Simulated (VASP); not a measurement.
# BAs (P1) in VASP: notebook, part 2 of 2

VASP 6.6.1. The steps go on from the part before.

### 4 Electric field gradients, PBE

The input, INCAR:

```
ALGO = Fast
EDIFF = 1E-8
ENCUT = 520
GGA = PE
ISIF = 2
ISMEAR = 0
LASPH = True
LCHARG = False
LEFG = True
LREAL = False
LWAVE = False
NELM = 60
PREC = Accurate
SIGMA = 0.02
```

The input, KPOINTS:

```
k-points
0
Gamma
  10 10 10
```

The input, POSCAR:

```
BAs
1.0
    0.1101138900      2.4164211600      2.5149654300
    2.2863706500      0.0913426500      2.5337366700
    2.2675759600      2.4163977200      0.1101373300
B As
1 1
Direct
    0.0160052000      0.9842812400      0.9812107100
    0.7339948000      0.7657187600      0.7687892900
```

Potentials or basis: VASP PAW PBE potentials, release 64 (B, As).

Launch:

```console
cat potpaw_PBE.64/B/POTCAR potpaw_PBE.64/As/POTCAR > POTCAR
mpirun -np 1 vasp_std > vasp.out
```

OUTCAR:

```text
EDIFF = 1E-8
   ENCUT = 520
   GGA = PE
   ISIF = 2
   ISMEAR = 0
   LASPH = True
   LREAL = False
   NELM = 60
   PREC = Accurate

 ion  position               nearest neighbor table
   1  0.016  0.984  0.981-   2 1.94   2 2.04   2 2.10   2 2.11
   2  0.734  0.766  0.769-   1 1.94   1 2.04   1 2.10   1 2.11

  Warning from LATTYP: Got some problem with cell dimensions!
  Tried to take original basis but could not verify dimensions!
  LATTYP: Found a triclinic cell.
 ALAT       =     3.1847191277
 B/A-ratio  =     1.4893732832
 C/A-ratio  =     1.0144582946
 COS(alpha) =     0.0014886946
 COS(beta)  =     0.4519456647
 COS(gamma) =     0.7165329235

  Lattice vectors:

 A1 = (   2.1762567600,  -2.3250785100,   0.0187712400)
 A2 = (  -0.0913192000,  -4.7414762300,  -0.0913660900)
 A3 = (   2.1574620700,  -0.0000234400,  -2.4048281000)

Analysis of symmetry for initial positions (statically):
=====================================================================
 Subroutine PRICEL returns:
 Original cell was already a primitive cell.

 Routine SETGRP: Setting up the symmetry group for a
 triclinic supercell.

 Subroutine GETGRP returns: Found  1 space group operations
 (whereof  1 operations were pure point group operations)
 out of a pool of  2 trial point group operations.

The static configuration has the point symmetry C_1 .

Analysis of symmetry for dynamics (positions and initial velocities):
=====================================================================
 Subroutine PRICEL returns:
 Original cell was already a primitive cell.

 Routine SETGRP: Setting up the symmetry group for a
[... 418 lines left out ...]
  band No.  band energies     occupation
      1      -6.2211      2.00000
      2      -0.9419      2.00000
      3       1.6493      2.00000
      4       4.9295      2.00000
      5      10.5467      0.00000
      6      12.1507      0.00000
      7      12.5486      0.00000
      8      14.7123      0.00000

 [... further k-points ...]

------------------------ aborting loop because EDIFF is reached ----------------------------------------

  FORCE on cell =-STRESS in cart. coord.  units (eV):
  Direction    XX          YY          ZZ          XY          YZ          ZX
  --------------------------------------------------------------------------------------
  -------------------------------------------------------------------------------------
  Total        3.1166490      2.0988030      0.4103033     -1.5015852      0.6595317     -1.7251473
  in kB      192.2354576    129.4545357     25.3075782    -92.6180385     40.6800335   -106.4073876
  external PRESSURE =     115.6658572 kB  Pullay stress =       0.0000000 kB

 VOLUME and BASIS-vectors are now :
 -----------------------------------------------------------------------------
  energy-cutoff  :      520.00
  volume of cell :       25.98
      direct lattice vectors                 reciprocal lattice vectors
     0.110113890  2.416421160  2.514965430    -0.235315594  0.211492063  0.204717574
     2.286370650  0.091342650  2.533736670     0.223710968 -0.219080806  0.200701690
     2.267575960  2.416397720  0.110137330     0.226861342  0.210626555 -0.212306317

 POSITION                                       TOTAL-FORCE (eV/Angst)
 -----------------------------------------------------------------------------------
      4.47716      2.49958      2.64223         2.243859     -0.365619     -0.473952
      3.57483      3.70128      3.87077        -2.243859      0.365619      0.473952
 -----------------------------------------------------------------------------------
    total drift:                               -0.000208     -0.000121     -0.000185

  FREE ENERGIE OF THE ION-ELECTRON SYSTEM (eV)
  ---------------------------------------------------
  free  energy   TOTEN  =       -11.0155476046 eV

  energy  without entropy=      -11.0155040029  energy(sigma->0) =      -11.01552580

 Electric field gradients (V/A^2)
---------------------------------------------------------------------
 ion       V_xx      V_yy      V_zz      V_xy      V_xz      V_yz
---------------------------------------------------------------------
   1      -0.202    -0.251     0.454     2.068     2.733    -1.104
   2      -1.423    -3.997     5.420    24.345    30.875   -24.857
---------------------------------------------------------------------

 Electric field gradients after diagonalization (V/A^2)
 (convention: |V_zz| > |V_xx| > |V_yy|)
----------------------------------------------------------------------
 ion       V_xx      V_yy      V_zz     asymmetry (V_yy - V_xx)/ V_zz
----------------------------------------------------------------------
   1       3.006     1.015    -4.021       0.495
   2      33.351    20.112   -53.463       0.248
----------------------------------------------------------------------

           NMR quadrupolar parameters

 Cq : quadrupolar parameter    Cq=e*Q*V_zz/h
 eta: asymmetry parameters     (V_yy - V_xx)/ V_zz
 Q  : nuclear electric quadrupole moment in mb (millibarn)
----------------------------------------------------------------------
 ion       Cq(MHz)       eta       Q (mb)
----------------------------------------------------------------------
   1      -0.010       0.495       1.000
   2      -0.129       0.248       1.000
----------------------------------------------------------------------
```

Run time: 92 s. Hardware: 1 thread of Intel Xeon Platinum 8488C (Sapphire Rapids), shared host; peak memory 0.25 GiB.

Results:

```
Free energy            : -11.0155 eV
Pressure               : 11.6 GPa
Largest force          : 2.322 eV/Å
Band gap on the k mesh : none (metal or under the smearing width)
```

Forces on the atoms (eV/Å):
```
B    2.244 -0.366 -0.474
As  -2.244  0.366  0.474
```

Levels at points of the mesh, in eV from the Fermi level:
```tsv
k point	band 2	band 3	band 4	band 5	band 6	band 7
(0.00, 0.00, 0.00)	-1.71	0.32	0.54	2.21	2.83	3.77
(0.50, 0.00, 0.00)	-9.71	-2.53	-2.02	2.09	3.84	5.50
(0.00, 0.50, 0.00)	-9.16	-3.36	-1.28	1.92	4.37	4.70
(0.50, 0.50, 0.00)	-9.50	-4.33	-3.65	1.20	2.06	10.33
(0.00, 0.00, 0.50)	-9.13	-3.55	-1.31	1.42	4.35	4.86
(0.50, 0.00, 0.50)	-9.18	-4.84	-3.91	0.56	1.72	9.98
(0.00, 0.50, 0.50)	-8.55	-5.64	-4.56	-0.43	1.20	10.57
(0.50, 0.50, 0.50)	-9.75	-1.81	-1.41	2.98	4.00	6.87
```

Electric field gradients, principal values (V/Å²):
| atom | Vxx | Vyy | Vzz |
| --- | --- | --- | --- |
| 1 B | 1.015 | 3.006 | -4.021 |
| 2 As | 20.112 | 33.351 | -53.463 |

Caveat: forces of over 1 eV/Å show positions far from the minimum, so gaps and moduli don't describe the material at rest.

### 5 Summary

| task | further INCAR settings | k mesh for the DOS | occupations for the DOS | gap on the mesh (eV) | pressure (GPa) | largest force (eV/Å) |
| --- | --- | --- | --- | --- | --- | --- |
| optical spectrum | ALGO = Fast; EDIFF = 1e-06; NBANDS = 28 | - | - | none | 11.6 | 2.32 |
| density of states | ALGO = Normal; EDIFF = 1e-07 | 15 × 15 × 15 | tetrahedron | - | - | - |
| electric field gradients | ALGO = Fast; EDIFF = 1e-08 | - | - | none | 11.6 | 2.32 |

Alike in all rows: level PBE; potentials or basis VASP PAW PBE potentials, release 64 (B, As); no spin polarisation; cell all atoms moved at random, sigma 0.1 Å a component, cell strained at random, sigma 0.06; k mesh 10 × 10 × 10; cutoff (eV) 520; smearing gaussian 0.02 eV.

Caveats: forces of over 1 eV/Å show positions far from the minimum, so gaps and moduli don't describe the material at rest (some runs); spectra need much finer meshes, so this one isn't converged (some runs); independent-particle spectra lack excitons (some runs); the intraband (Drude) part of a metal's response may be missing (some runs); tetrahedron occupations give inexact forces and stress in metals (some runs).

Absolute energies hang on the potentials; compare differences alone.
